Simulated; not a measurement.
# SnS: from bands to localised orbitals

Aim: build maximally localised Wannier functions for SnS from several sets of trial orbitals, and check spreads and centres, and how well the models interpolate the bands. Plan: PBE, anion s p, 2×4×4; PBE, anion s p, 2×6×6; PBE, anion p, 2×4×4; PBE, all s p, disentangled, 2×4×4; PBE, cation s and anion p, disentangled, 2×4×4; r2SCAN, anion s p, 2×4×4; r2SCAN, anion p, 2×4×4 (level, trial orbitals, Wannier mesh).

Method: plane waves, PAW.

**1. The starting structure**

Symmetry: Pnma, No. 62, orthorhombic system. The conventional cell has a = 11.218 Å, b = 3.962 Å, c = 4.433 Å, α = 90.00°, β = 90.00°, γ = 90.00°. Sn (site symmetry m) has 3 S at 2.63 to 2.64 Å as nearest neighbours. S (site symmetry m) has 3 Sn at 2.63 to 2.64 Å as nearest neighbours.

Coordinates:

```cif
data_structure
_symmetry_space_group_name_H-M 'Pnma'
_symmetry_Int_Tables_number 62
_cell_length_a 11.2185
_cell_length_b 3.9618
_cell_length_c 4.4335
_cell_angle_alpha 90.000
_cell_angle_beta 90.000
_cell_angle_gamma 90.000
_cell_volume 197.05
loop_
_atom_site_label
_atom_site_type_symbol
_atom_site_symmetry_multiplicity
_atom_site_Wyckoff_symbol
_atom_site_fract_x
_atom_site_fract_y
_atom_site_fract_z
_atom_site_occupancy
Sn1 Sn 4 c 0.11918 0.25000 0.12581 1
S1 S 4 c 0.84950 0.25000 0.48710 1
```

The cell was relaxed beforehand with r2SCAN+rVV10; those runs aren't shown. No run includes spin-orbit coupling, which matters for Sn.

**2. PBE, anion s p, 2×4×4**

input.yaml reads:

```yaml
crystal:
  lattice:
    - [11.2184901763, 0.0, 0.0]
    - [0.0, 3.9617506888, 0.0]
    - [0.0, 0.0, 4.433476681]
  atoms:
    - { symbol: Sn, position: [0.119182331, 0.25, 0.1258110812] }
    - { symbol: Sn, position: [0.380817669, 0.75, 0.6258110812] }
    - { symbol: Sn, position: [0.619182331, 0.25, 0.3741889188] }
    - { symbol: Sn, position: [0.880817669, 0.75, 0.8741889188] }
    - { symbol: S, position: [0.8494992915, 0.25, 0.4871020043] }
    - { symbol: S, position: [0.6505007085, 0.75, 0.9871020043] }
    - { symbol: S, position: [0.3494992915, 0.25, 0.0128979957] }
    - { symbol: S, position: [0.1505007085, 0.75, 0.5128979957] }
kpoints:
  mp_grid: { grid: [2, 6, 4] }
  band_path:
    path:
      - [[0.0, 0.0, 0.0], [0.5, -1.883587866266e-34, 2.899908961791e-35], [0.5, 0.5, 3.241226934077e-34], [-3.543836463236e-50, 0.5, 2.951236037897e-34], [0.0, 0.0, 0.0], [-5.083862540407e-51, -6.736888829646e-51, 0.5], [0.5, -1.883587866266e-34, 0.5], [0.5, 0.5, 0.5], [8.528416350241e-51, 0.5, 0.5], [-5.083862540407e-51, -6.736888829646e-51, 0.5]]
      - [[0.5, -1.883587866266e-34, 2.899908961791e-35], [0.5, -1.883587866266e-34, 0.5]]
      - [[-3.543836463236e-50, 0.5, 2.951236037897e-34], [8.528416350241e-51, 0.5, 0.5]]
      - [[0.5, 0.5, 3.241226934077e-34], [0.5, 0.5, 0.5]]
    npoints: 10
hamiltonian:
  xc: pbe
scf:
  occupations: { method: fixed }
  n_extra_bands: 6
output:
  forces: false
  stress: false
  eigenvalues: true
  wannier:
    kmesh: [2, 4, 4]
    projections: [{ species: S, l: s, shell: 3 }, { species: S, l: p, shell: 3 }]
    minimise: true
    write_hr: true
    conv_tol: 1.0e-08
    max_iter: 3000
```

The run is started by

```console
> dft run input.yaml --threads 4 --pin off --max-ram 5529MiB --backend cpu --events-out ev --progress --plain --runs-dir out
```

Output:

```text
Warning: RAYON_NUM_THREADS=4 ignored (pool sized by the plan → 4); use --threads N
scf.n_extra_bands = 6 over 40 filled bands (N_el = 80.0): the run solves 46 bands
Engine: dft, aarch64-unknown-linux-gnu
Pseudopotentials: kind: paw
Pseudopotential: Sn, paw, valence charge 14, recommended cutoff 420 eV (normal), Sn.paw
Pseudopotential: S, paw, valence charge 6, recommended cutoff 420 eV (normal), S.paw
Functional definition: PBE
  parameter kappa = 0.804
  parameter beta = 0.06672455060314922
  exchange = pbe_x(kappa = kappa, mu = beta*pi^2/3)
  correlation = pbe_c(beta = beta)
Crystal: 8 atoms, lattice volume = 197.045 Å³
Basis set: ecut = 420 eV, 3835 PW (Γ)
Bands: 46, of which v1, the nominal top of the filled ones, is band 40 counted from 1 (39 counted from 0)
Symmetry: 8 space group operations
Space group: Pnma (ITA 62), of the structure as read, at distance tolerance 5.8e-5 Å
k-points: 24 of 48
Non-local potential: Sn, projectors of the file, l = 0: 2, l = 1: 2, l = 2: 2, l = 3: 2
Non-local potential: S, projectors of the file, l = 0: 2, l = 1: 2, l = 2: 2
PAW form: soft (Blöchl's): semilocal exchange-correlation on the pseudo side does not see the compensation charge
PAW one-centre angular grid: Sn, 590 points (default); XC on 64 Gauss nodes
PAW one-centre angular grid: S, 110 points (default); XC on 64 Gauss nodes
Initial density: superposition of atomic densities (neutral atoms: chi_scale 0, normalization atom), corrected by the library's trained network
Initial wavefunctions: pseudopotential atomic-orbital guess
Functional: x = pbe(κ = 0.804, μ = 0.2195149727645171), c = pbe(β = 0.06672455060314922)
SCF iter   1: F=—  HF=-27708.681207 eV  |F-HF|=—  |Δ(HF+E_count)|=         —  Δρ=1.68e-3  dr2=9.71e-3  ethr=1.77e-3  ⟨swp⟩=5.0  Hψ=3771  notcnv=0  defer=77
preconditioner: auto → Resta (q_TF=auto, 2.348 Å⁻¹)  ε∞=3.2  [insulator: Δε(μ)=0.871 eV  Ē_g=15.922 eV  n_scr=48 (ndim 8)  ℏωp=23.7 eV  f_vac=0.000  ε∞_Penn≈3.2]
SCF iter   2: F=—  HF=-27708.676997 eV  |F-HF|=—  |Δ(HF+E_count)|=   4.21e-3  Δρ=7.12e-4  dr2=8.03e-4  ethr=1.21e-5  ⟨swp⟩=3.0  Hψ=2362  notcnv=0  defer=90
SCF iter   3: F=—  HF=-27708.677313 eV  |F-HF|=—  |Δ(HF+E_count)|=   3.16e-4  Δρ=3.31e-4  dr2=1.60e-4  ethr=1.00e-6  ⟨swp⟩=2.0  Hψ=1959  notcnv=0  defer=90
SCF iter   4: F=—  HF=-27708.677481 eV  |F-HF|=—  |Δ(HF+E_count)|=   1.68e-4  Δρ=8.52e-5  dr2=1.18e-5  ethr=2.00e-7  ⟨swp⟩=2.0  Hψ=1442  notcnv=0  defer=69
SCF iter   5: F=—  HF=-27708.677495 eV  |F-HF|=—  |Δ(HF+E_count)|=   1.41e-5  Δρ=1.36e-5  dr2=3.40e-7  ethr=1.48e-8  ⟨swp⟩=2.6  Hψ=1814  notcnv=0  defer=52
SCF iter   6: F=-27708.677496 eV  HF=-27708.677495 eV  |F-HF|=1.47e-8  |Δ(HF+E_count)|=   3.03e-7  Δρ=4.41e-6  dr2=3.48e-8  ethr=1.25e-10  ⟨swp⟩=10.6  Hψ=4125  notcnv=0
SCF 1 converged in 6 iterations: F = -27708.677496 eV  dr2 = 3.48e-8
NSCF: frozen V_eff on 124 k-points
NSCF: frozen V_eff on 20 k-points
the Wannier pass solved 20 of the 32 points of its mesh, and has the states at the others by symmetry: states obtained by the crystal's operations at points that were solved too leave a residual of 3.00e-13 eV (read by the count's bands and the next), within 1.67e-5 eV
SCF converged after 6 iterations
Free energy (F): -27708.677496 eV
Harris-Foulkes:  -27708.677495 eV  (|F-HF|=1.47e-8)
Internal energy: -27708.677496 eV  (E = F + TS)
E sigma→0 (E₀):  -27708.677496 eV
Fermi energy:    7.969104 eV
--- Per-component energies (eV) ---
  E_band       = -422.539913
  E_kinetic    = 1169.014427
  E_local      = -4385.553827  (includes V_loc(G=0)·N_el)
  E_nonlocal   = -16.113290
  E_hartree    = 2485.344856
  E_xc         = -1921.019746
  E_vxc        = -735.634016  (∫ρ·V_xc dr)
  E_paw        = -18936.828748  (= ΣΔE_a)
  E_vpaw       = -1424.944146  (= ΣTr[D̂ρ^β])
  E_aug_tail   = 0.000005  (compensation charges beyond the density's cutoff)
  E_ewald      = -6103.521173
  E_smearing   = -0.000000  (= −TS)
  E_closure    = 0.000000  (closes the sum)
  Σ components = -27708.677496   (vs F -27708.677496, Δ=0.00e0)
--- Band table (eV; the first three rows and the last of 24) ---
  k-point 0: bands = ["-13.2491", "-13.2325", "-13.2268", "-13.2179", "-13.2135", "-13.2084", "-13.2082", "-13.2029", "-13.1957", "-13.1941", "-13.1927", "-13.1820", "-13.1784", "-13.1753", "-13.1518", "-13.1503", "-13.1403", "-13.1379", "-13.1361", "-13.1251", "-5.7736", "-5.4695", "-4.5319", "-4.0730", "0.7614", "1.7667", "2.5126", "3.3496", "3.4128", "4.3735", "4.6113", "4.6833", "4.7498", "4.9781", "5.6959", "5.9155", "6.1638", "6.9690", "7.1710", "7.6220", "9.0987", "10.7903", "10.9012", "10.9541", "11.2405", "11.7506"]
  k-point 1: bands = ["-13.2446", "-13.2302", "-13.2286", "-13.2192", "-13.2159", "-13.2126", "-13.2085", "-13.2045", "-13.1909", "-13.1896", "-13.1871", "-13.1831", "-13.1776", "-13.1744", "-13.1520", "-13.1478", "-13.1421", "-13.1410", "-13.1344", "-13.1267", "-5.5126", "-5.2267", "-4.5611", "-4.1984", "0.1588", "1.4025", "1.4755", "2.4279", "3.3079", "4.8609", "4.9317", "5.2575", "5.5166", "5.7696", "5.7996", "6.1638", "6.6002", "6.8447", "7.5584", "7.7759", "9.5431", "9.5579", "10.4963", "10.7879", "10.8219", "11.1693"]
  k-point 2: bands = ["-13.2353", "-13.2353", "-13.2245", "-13.2245", "-13.2172", "-13.2172", "-13.2077", "-13.2077", "-13.1866", "-13.1866", "-13.1802", "-13.1802", "-13.1769", "-13.1769", "-13.1483", "-13.1483", "-13.1443", "-13.1443", "-13.1305", "-13.1305", "-4.9225", "-4.9225", "-4.6592", "-4.6592", "0.1509", "0.1509", "1.4408", "1.4408", "4.2604", "4.2604", "5.6045", "5.6045", "5.8447", "5.8447", "6.2680", "6.2680", "6.9942", "6.9942", "7.9555", "7.9555", "9.5761", "9.5761", "10.0917", "10.0917", "10.4680", "10.4680"]
  k-point 23: bands = ["-13.2418", "-13.2418", "-13.2418", "-13.2418", "-13.2036", "-13.2036", "-13.2036", "-13.2036", "-13.1865", "-13.1865", "-13.1865", "-13.1865", "-13.1615", "-13.1615", "-13.1615", "-13.1615", "-13.1297", "-13.1297", "-13.1297", "-13.1297", "-4.2777", "-4.2777", "-4.2777", "-4.2777", "1.1736", "1.1736", "1.1736", "1.1736", "3.5324", "3.5324", "3.5324", "3.5324", "4.2097", "4.2097", "4.2097", "4.2097", "6.4661", "6.4661", "6.4661", "6.4661", "10.6639", "10.6639", "10.6639", "10.6639", "12.4202", "12.4202"]
Wannier search: line search 1 of at most 3000: gauge-dependent spread (as the search counts it) 8.7148217 Å², largest recent change 1.1e0 Å² and fall left 1.1e-1 Å² against conv_tol 1.0e-8 Å², 0 stops escaped
```

It took 27 s on 4 threads of Arm Neoverse N1, shared host; peak memory 0.8 GiB.

wannier.win names the bands that the functions span: 21-24, combinations of 25-40 (counted from 1; 40 are filled). Combinations are drawn from entangled bands, so such a model needn't follow any one band.

The head of wannier.spreads.toml:

```toml
omega_i_ang2 = 27.808396028057018
omega_d_ang2 = 0.025322932315607973
omega_od_ang2 = 3.107955709601571
omega_total_ang2 = 30.941674669974198
least_projectability = 0.7951357433173658
b_vectors_match_mmn = true
n_iter = 29
converged = true
rejected_fitted_steps = 0
```

The functions (centres in Å, on-site energies from the top of the filled bands):

```csv
n,x,y,z,spread (Å²),on-site (eV),nearest atoms,distance (Å)
1,9.824,0.990,1.704,1.998,-5.664,S5,0.54
2,7.003,2.971,3.921,1.998,-5.664,S6,0.54
3,4.215,0.990,0.512,1.998,-5.664,S7,0.54
4,1.394,2.971,2.729,1.998,-5.664,S8,0.54
5,9.636,1.561,2.618,1.920,-6.082,S5,0.74
6,8.801,0.990,2.036,1.896,-6.136,S5,0.74
7,9.636,0.420,2.618,1.920,-6.082,S5,0.74
8,7.192,3.542,4.835,1.920,-6.082,S6,0.74
9,8.026,2.971,4.252,1.896,-6.136,S6,0.74
10,7.192,2.401,4.835,1.920,-6.082,S6,0.74
11,4.027,0.420,-0.401,1.920,-6.082,S7,0.74
12,3.192,0.990,0.181,1.896,-6.136,S7,0.74
13,4.027,1.561,-0.401,1.920,-6.082,S7,0.74
14,1.583,2.401,1.815,1.920,-6.082,S8,0.74
15,2.417,2.971,2.398,1.896,-6.136,S8,0.74
16,1.583,3.542,1.815,1.920,-6.082,S8,0.74
```

The largest hoppings ⟨m, 0|H|n, R⟩, one of each Hermitian pair (signs follow the phases of the functions):

```csv
m,n,R,distance (Å),t (eV)
1,6,0 0 0,1.08,2.361
3,12,0 0 0,1.08,2.361
4,15,0 0 0,1.08,-2.361
2,9,0 0 0,1.08,-2.361
14,16,0 0 0,1.14,2.199
11,13,0 0 0,1.14,2.199
8,10,0 0 0,1.14,2.199
5,7,0 0 0,1.14,2.199
2,10,0 0 0,1.09,2.171
1,5,0 0 0,1.09,-2.171
1,7,0 0 0,1.09,2.171
4,14,0 0 0,1.09,2.171
3,11,0 0 0,1.09,2.171
3,13,0 0 0,1.09,-2.171
```

Interpolated bands at the corners of the path, eV from the top of the filled bands (the lowest 8 left out):

```csv
point,e9,e10,e11,e12,e13,e14,e15,e16
Γ,-3.41,-3.34,-3.04,-2.79,-2.32,-2.11,-2.02,-1.86
X,-3.26,-3.26,-2.40,-2.40,-2.28,-2.28,-2.05,-2.05
S,-3.11,-3.11,-3.11,-3.11,-2.39,-2.39,-2.39,-2.39
Y,-3.65,-3.65,-2.78,-2.78,-2.56,-2.56,-2.08,-2.08
Γ,-3.41,-3.34,-3.04,-2.79,-2.32,-2.11,-2.02,-1.86
Z,-3.62,-3.62,-2.41,-2.41,-2.17,-2.17,-1.75,-1.75
U,-2.92,-2.92,-2.41,-2.41,-2.40,-2.40,-2.18,-2.18
R,-3.87,-3.87,-3.87,-3.87,-2.96,-2.96,-2.96,-2.96
T,-3.98,-3.98,-3.55,-3.55,-3.51,-3.51,-3.03,-3.03
Z,-3.62,-3.62,-2.41,-2.41,-2.17,-2.17,-1.75,-1.75
X,-3.26,-3.26,-2.40,-2.40,-2.28,-2.28,-2.05,-2.05
U,-2.92,-2.92,-2.41,-2.41,-2.40,-2.40,-2.18,-2.18
Y,-3.65,-3.65,-2.78,-2.78,-2.56,-2.56,-2.08,-2.08
T,-3.98,-3.98,-3.55,-3.55,-3.51,-3.51,-3.03,-3.03
S,-3.11,-3.11,-3.11,-3.11,-2.39,-2.39,-2.39,-2.39
R,-3.87,-3.87,-3.87,-3.87,-2.96,-2.96,-2.96,-2.96
```

Along the path each interpolated band stays within 0.02, 0.01, 0.01, 0.01, 1.54, 1.54, 1.54, 1.54, 0.63, 0.39, 0.55, 0.55 and so on, 0.85 at most for the rest, eV of the nearest computed level, from the lowest band up.

Misses of an eV or more mean that the model does not follow those bands.

**3. PBE, anion s p, 2×6×6**

Changes to input.yaml since step 2:

```diff
@@ -33,3 +33,3 @@
   wannier:
-    kmesh: [2, 4, 4]
+    kmesh: [2, 6, 6]
     projections: [{ species: S, l: s, shell: 3 }, { species: S, l: p, shell: 3 }]
@@ -39 +39,5 @@
     max_iter: 3000
+  write_density: true
+  write_potential: true
+  elf: true
+  volumetric_format: npy
```

The run is started by

```console
> dft run input.yaml --threads 4 --pin off --max-ram 5529MiB --backend cpu --events-out ev --progress --plain --runs-dir out
```

Output, shortened:

```text
Warning: RAYON_NUM_THREADS=4 ignored (pool sized by the plan → 4); use --threads N
scf.n_extra_bands = 6 over 40 filled bands (N_el = 80.0): the run solves 46 bands
[...]
Pseudopotentials: kind: paw
Pseudopotential: Sn, paw, valence charge 14, recommended cutoff 420 eV (normal), Sn.paw
Pseudopotential: S, paw, valence charge 6, recommended cutoff 420 eV (normal), S.paw
Functional definition: PBE
[...]
Crystal: 8 atoms, lattice volume = 197.045 Å³
[...]
SCF converged after 6 iterations
Free energy (F): -27708.677496 eV
[...]
E sigma→0 (E₀):  -27708.677496 eV
Fermi energy:    7.969104 eV
[...]
--- Band table (eV; the first three rows and the last of 24) ---
[...]
Wannier search: line search 1 of at most 3000: gauge-dependent spread (as the search counts it) 8.8794097 Å², largest recent change 1.2e0 Å² and fall left 6.9e-2 Å² against conv_tol 1.0e-8 Å², 0 stops escaped
```

Run time: 33 s. Hardware: 4 threads of Arm Neoverse N1, shared host; peak memory 0.87 GiB.

wannier.win names the bands that the functions span: 21-24, combinations of 25-40 (counted from 1; 40 are filled). Combinations are drawn from entangled bands, so such a model needn't follow any one band.

The head of wannier.spreads.toml:

```toml
omega_i_ang2 = 29.998382832158995
omega_d_ang2 = 0.02441662045294799
omega_od_ang2 = 2.970434154434756
omega_total_ang2 = 32.9932336070467
least_projectability = 0.7877457185157137
b_vectors_match_mmn = true
n_iter = 30
converged = true
rejected_fitted_steps = 0
```

The functions (centres in Å, on-site energies from the top of the filled bands):

```csv
n,x,y,z,spread (Å²),on-site (eV),nearest atoms,distance (Å)
1,9.822,0.990,1.714,2.140,-5.671,S5,0.53
2,7.006,2.971,3.930,2.140,-5.671,S6,0.53
3,4.213,0.990,0.503,2.140,-5.671,S7,0.53
4,1.397,2.971,2.720,2.140,-5.671,S8,0.53
5,9.633,1.563,2.621,2.062,-6.091,S5,0.74
6,8.801,0.990,2.036,1.983,-6.080,S5,0.74
7,9.633,0.418,2.621,2.062,-6.091,S5,0.74
8,7.195,3.544,4.838,2.062,-6.091,S6,0.74
9,8.026,2.971,4.253,1.983,-6.080,S6,0.74
10,7.195,2.399,4.838,2.062,-6.091,S6,0.74
11,4.024,0.418,-0.404,2.062,-6.091,S7,0.74
12,3.192,0.990,0.181,1.983,-6.080,S7,0.74
13,4.024,1.563,-0.404,2.062,-6.091,S7,0.74
14,1.585,2.399,1.812,2.062,-6.091,S8,0.74
15,2.417,2.971,2.398,1.983,-6.080,S8,0.74
16,1.585,3.544,1.812,2.062,-6.091,S8,0.74
```

Along the path each interpolated band stays within 0.01, 0.01, 0.01, 0.01, 1.54, 1.54, 1.54, 1.54, 0.62, 0.42, 0.54, 0.54 and so on, 0.90 at most for the rest, eV of the nearest computed level, from the lowest band up.

Misses of an eV or more mean that the model does not follow those bands.

(Continued in part 2 of 4.)
